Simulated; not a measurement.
## Ti3AlC: strain energy, fitted

Ti3AlC, Pm-3m, a = 4.179 Å. The structure is a Materials Project entry; whether it is the stable form wasn't checked. The program: PBE, PAW, 420 eV, Γ-centred 8×8×8 mesh on 5 atoms, Gaussian smearing 0.10 eV; no spin polarisation. Series: strain along c alone, the other axes held, atoms fixed by symmetry; x is the strain in per cent. y is the free energy over the unstrained cell, V0 = 14.595 Å³/atom.

```tsv
x (%)	y (meV/atom)
-3.0	?
-2.0	6.20
-1.0	1.50
0.0	0.00
1.0	1.42
2.0	5.53
3.0	12.09
```

**Question.** Fit y = c2 x² + c3 x³ to the other rows, turn c2 into a modulus, and predict the missing energy.

**Answer.** Least squares on the rows shown. y = 1.467 x² − 0.04122 x³. In eV per unit strain² c2 is 14.67; this is C33 with relaxed ions (E = ½ C33 V0 ε²): 2 × 14.67 × 160.2 / (14.595) = 322 GPa. At x = -3.0 the fit asked for gives 14.32 meV/atom. The run gave 14.35 meV/atom, so the fit is 0.03 meV/atom too low, a small miss on the scale of the series.

Cost: 7 of the runs behind this (PBE single point; inputs of 5 atoms) took 4.1 to 9.6 s of wall time each (median 8.9 s), on one thread of Arm Neoverse V1 or Intel Xeon at 2.7 GHz. The hosts were shared with other jobs. The program was a development build.
